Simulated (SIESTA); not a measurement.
Runs of SIESTA 5.4.2 on SiO2. The structure is tetragonal, space group P4_2/mnm (No. 136). The conventional cell has a = 4.233 Å, b = 4.233 Å, c = 2.693 Å, α = 90.00°, β = 90.00°, γ = 90.00°. Si (site symmetry mmm) is surrounded by 6 O at 1.78 to 1.84 Å. Around O (site symmetry m2m) lie 3 Si at 1.78 to 1.84 Å. The cell comes from a database or a generator and needn't be the stable form of this composition.

```csv
task,level,potentials or basis,k mesh,mesh quality,gap on the mesh (eV),pressure (GPa),V0 of scaled cells (Å³/atom),B0 (GPa),largest force (eV/Å)
single point,PBE,"PseudoDojo 0.4 standard (PBE files), DZP (energy shift 0.003 Ry)",6 × 6 × 10,not flagged,4.94,2.4,-,-,0.04
band structure,PBE,"PseudoDojo 0.4 standard (PBE files), DZP (energy shift 0.003 Ry)",6 × 6 × 10,not flagged,4.94,2.4,-,-,0.04
equation of state,PBE,"PseudoDojo 0.4 standard (PBE files), DZP (energy shift 0.003 Ry)",6 × 6 × 10,not flagged,-,-,8.11,292,-
equation of state,LDA,"PseudoDojo 0.4 standard (LDA files), DZP (energy shift 0.003 Ry)",4 × 4 × 8,coarse,-,-,(a),(b),-
band structure,PBEsol,"PseudoDojo 0.4 standard (PBEsol files), DZP (energy shift 0.003 Ry)",6 × 6 × 10,not flagged,4.90,-4.3,-,-,-
```

Alike in all rows: no spin polarisation; cell as given; smearing fermi-dirac 0.05 eV; grid cutoff 800 Ry; energy shift 0.003 Ry.

Question: Fill in the values left out.

Answer: (a) 7.71; (b) 325.

Caveats: some runs use coarse meshes; the basis of atomic orbitals isn't converged, which shifts pressures, moduli and gaps; the cell was scaled at fixed shape and fractional positions, which overstates the stiffness of a crystal with free parameters, most of all of layers and chains (some runs).

A k mesh can miss the band edges.

Wall-clock times with 6 atoms in the input: PBE single point, 2.3 min; PBEsol band structure, 2.4 min; PBE band structure, 2.5 min; PBE equation of state, 15 min; LDA equation of state, 35 min. They ran on one thread of various Arm Neoverse and Intel Xeon processors. This isn't a like-for-like benchmark. The hosts were shared with other jobs.
